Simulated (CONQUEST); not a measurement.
**C under changes of volume**

One of the cells (5.672 Å³/atom); the others are scaled copies at fixed shape and fractional positions:

```
CELL_PARAMETERS angstrom
2.52207 0.00000 0.00000
0.00000 2.52207 0.00000
0.00000 0.00000 3.56674
ATOMIC_POSITIONS crystal
C 0.00000 0.50000 0.25000
C 0.50000 0.00000 0.75000
C 0.00000 0.00000 0.50000
C 0.50000 0.50000 0.00000
```

This isn't the form of C at room conditions, which is graphite.

| Property | Result |
| --- | --- |
| Program | CONQUEST 1.3 |
| Functional | PBE |
| Potentials or basis | PseudoDojo NC PBE, SZ, grid of 24 × 24 × 36 points |
| k mesh | 10 × 10 × 8 |
| Occupations | fermi-dirac, width 0.05 eV |
| Spin | no spin polarisation |

```tsv
volume (Å³/atom)	energy over the lowest point (meV/atom)	pressure (GPa)	gap on the mesh (eV)
5.332	104.85	57.1	6.30
5.445	69.01	44.7	6.19
5.558	41.43	33.3	6.09
5.672	21.56	23.2	5.99
5.785	?	?	?
5.899	1.44	6.1	5.81
6.012	0.00	-1.9	5.73
```

**Question.** What does the run at 5.785 Å³/atom give?

**Answer.** Energy over the lowest point 8.61 meV/atom; pressure 13.8 GPa; gap on the mesh 5.90 eV.

Worked out: A Birch-Murnaghan fit of order 3 (a polynomial in V^(-2/3)) to the other rows has its minimum at 5.99 Å³/atom with B0 = V·E''(V) = 375 GPa and B' = 4.7. It gives 8.46 meV/atom at 5.785 Å³/atom, against the run's 8.61, and -dE/dV = 14.0 GPa, against 13.8. A straight line through the other rows of the gap, of slope -4.74 eV per unit of ln V, gives 5.90 eV, against the run's 5.90.

Energies are extrapolated to zero smearing.

Caveats: the atomic basis is small; the basis of atomic orbitals isn't converged, which shifts pressures, moduli and gaps; the run breaks the cell's symmetry a little (some runs).

A mesh can miss the band edges.

Time and hardware: 7 timed runs behind this (PBE equation of state) needed 11 to 14 s of wall time each (median 13 s), on one thread of Intel Xeon Platinum 8488C (Sapphire Rapids). Launch command: `Conquest`. The hosts were shared, so the times are rough.
